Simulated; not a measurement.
Method: DFT, PBE, PAW with the program's default frozen-core files, scalar-relativistic.

Fixed geometries (conventional cell, sites, source; prototypes and MP cells may be hypothetical) and settings:

Ta2C: P-3m1, a = 3.11 Å, b = 3.11 Å, c = 4.95 Å, α = 90.00°, β = 90.00°, γ = 120.00°; Ta 2d (0.333 0.667 0.252), C 1a (0.000 0.000 0.000); COD 8101059, measured; 15×15×8 k mesh, smearing 0.03 eV, no spin
TaRu: P4/mmm, a = 3.05 Å, b = 3.05 Å, c = 3.39 Å, α = 90.00°, β = 90.00°, γ = 90.00°; Ta 1d (0.500 0.500 0.500), Ru 1a (0.000 0.000 0.000); COD 1523017, reported; 13×13×12 k mesh, smearing 0.08 eV, no spin
TaV2: Fd-3m, a = 7.16 Å, b = 7.16 Å, c = 7.16 Å, α = 90.00°, β = 90.00°, γ = 90.00°; Ta 8a (0.500 0.000 0.500), V 16d (0.125 0.625 0.125); COD 1527465, reported; 8×8×8 k mesh, smearing 0.05 eV, cell moment 0.0 μB from parallel starts
TaO2: P-3m1, a = 3.04 Å, b = 3.04 Å, c = 5.67 Å, α = 90.00°, β = 90.00°, γ = 120.00°; Ta 1a (0.000 0.000 0.000), O 2d (0.333 0.667 0.198); CdI2 type, relaxed by us; 16×16×9 k mesh, smearing 0.05 eV, no spin

Semilocal functionals give too small gaps and can close them; gaps under 0.4 eV may also close off the mesh.

No spin–orbit coupling, which matters for the heavy atoms here.

The table gives the Bader charge on Ta.

```csv
compound,charge,gap
Ta2C (P-3m1),+0.96 e,none
TaRu (P4/mmm),+1.10 e,none
TaV2 (Fd-3m),+0.13 e,none
TaO2 (P-3m1),+2.44 e,none
```

Time and hardware: 4 timed runs behind this (inputs of 2 to 6 atoms) needed 23 to 45 s of wall time each, on 1 to 2 threads of Intel Xeon Platinum 8488C (Sapphire Rapids), where recorded. Launch command of the longest: `dft run input.yaml --threads 1 --pin off --max-ram 3072MiB --backend cpu --events-out ev --progress --plain --runs-dir out`. Some hosts were shared, so the times are rough. The program was a development build.
